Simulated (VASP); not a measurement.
## Mg3ZnO4: relaxation of cell and atoms with PBE

Mg3ZnO4:

```
Mg Zn O
1.0
     3.02300   -4.27671    0.00000
     3.02300    4.27671    0.00000
     0.00000    0.00000    3.02808
Mg Zn O
3 1 4
Direct
  0.50000 0.50000 0.00000
  0.00000 0.50000 0.50000
  0.50000 0.00000 0.50000
  0.00000 0.00000 0.00000
  0.25318 0.74682 0.00000
  0.74407 0.74407 0.50000
  0.25593 0.25593 0.50000
  0.74682 0.25318 0.00000
```

The cell comes from a database or a generator and needn't be the stable form of this composition.

```yaml
Program: VASP 6.6.1
Task: relaxation of cell and atoms
Functional: PBE
Potentials_or_basis: VASP PAW PBE potentials, release 64 (Mg, Zn, O)
Cutoff: 600 eV
k_mesh: 6 × 6 × 8
Occupations: gaussian, width 0.02 eV
Spin: no spin polarisation
Dipole_correction: no
Further_INCAR_settings: ALGO = Fast; EDIFF = 1e-06; IBRION = 2; EDIFFG = -0.005; NSW = 100; ISIF = 3
```

* Relaxed volume: 9.72 Å³/atom
* Relaxed cell: a = 5.225 Å, b = 5.225 Å, c = 3.021 Å, α = 90.00°, β = 90.00°, γ = 109.49°
* Space group after relaxing (to 0.05 Å): Cmmm (No. 65)
* Energy gained by relaxing: 0.2 meV/atom
* Ionic steps: 6
* Pressure after relaxing: 0.0 GPa
* Band gap on the k mesh: 3.18 eV, indirect (least direct gap 3.21 eV)

Forces on the atoms (eV/Å):
```
Mg   0.000  0.000  0.000
Mg   0.000  0.000  0.000
Mg   0.000  0.000  0.000
Zn   0.000  0.000  0.000
O    0.000 -0.002  0.000
O   -0.002  0.000  0.000
O    0.002  0.000  0.000
O    0.000  0.002  0.000
```

Step by step:
| step | energy change (eV) | largest force (eV/Å) | pressure (GPa) | volume (Å³) |
| --- | --- | --- | --- | --- |
| 1 | 0.0000 | 0.0085 | -1.01 | 78.30 |
| 2 | -0.0016 | 0.0070 | 0.32 | 77.60 |
| 3 | -0.0018 | 0.0074 | -0.02 | 77.75 |
| 4 | -0.0018 | 0.0079 | 0.04 | 77.74 |
| 5 | -0.0018 | 0.0016 | -0.08 | 77.77 |
| 6 | -0.0018 | 0.0022 | -0.01 | 77.76 |

Final structure:
```
Mg Zn O
1.0
     3.01599   -4.26695    0.00000
     3.01599    4.26695    0.00000
     0.00000    0.00000    3.02130
Mg Zn O
3 1 4
Direct
  0.50000 0.50000 0.00000
  0.00000 0.50000 0.50000
  0.50000 0.00000 0.50000
  0.00000 0.00000 0.00000
  0.25324 0.74676 0.00000
  0.74397 0.74397 0.50000
  0.25603 0.25603 0.50000
  0.74676 0.25324 0.00000
```

Levels at points of the mesh, in eV from the valence-band top:
```tsv
k point	band 17	band 18	band 19	band 20	band 21	band 22	band 23	band 24	band 25	band 26
(0.00, 0.00, 0.00)	-0.37	-0.37	-0.36	-0.15	-0.04	3.18	6.90	7.11	7.92	9.50
(0.50, 0.00, 0.00)	-0.98	-0.70	-0.70	-0.04	0.00	5.34	6.20	8.66	8.86	10.66
(0.50, 0.50, 0.00)	-1.17	-0.92	-0.89	-0.80	-0.15	5.84	7.29	8.38	8.91	10.82
(0.00, 0.00, 0.50)	-2.02	-1.65	-1.35	-0.91	-0.02	7.29	8.22	9.81	10.68	10.82
(0.50, 0.00, 0.50)	-1.52	-1.39	-1.29	-0.81	-0.47	7.06	8.42	8.83	9.67	10.29
(0.50, 0.50, 0.50)	-1.62	-0.90	-0.81	-0.02	-0.01	6.30	6.84	7.14	9.32	9.57
```

Run time: 4.6 min on 1 thread of AMD EPYC 9R45 (Zen 5), with other jobs on the host, peak memory 0.28 GiB.

A k mesh can miss the band edges. As with any semilocal functional, this PBE gap is likely too small.
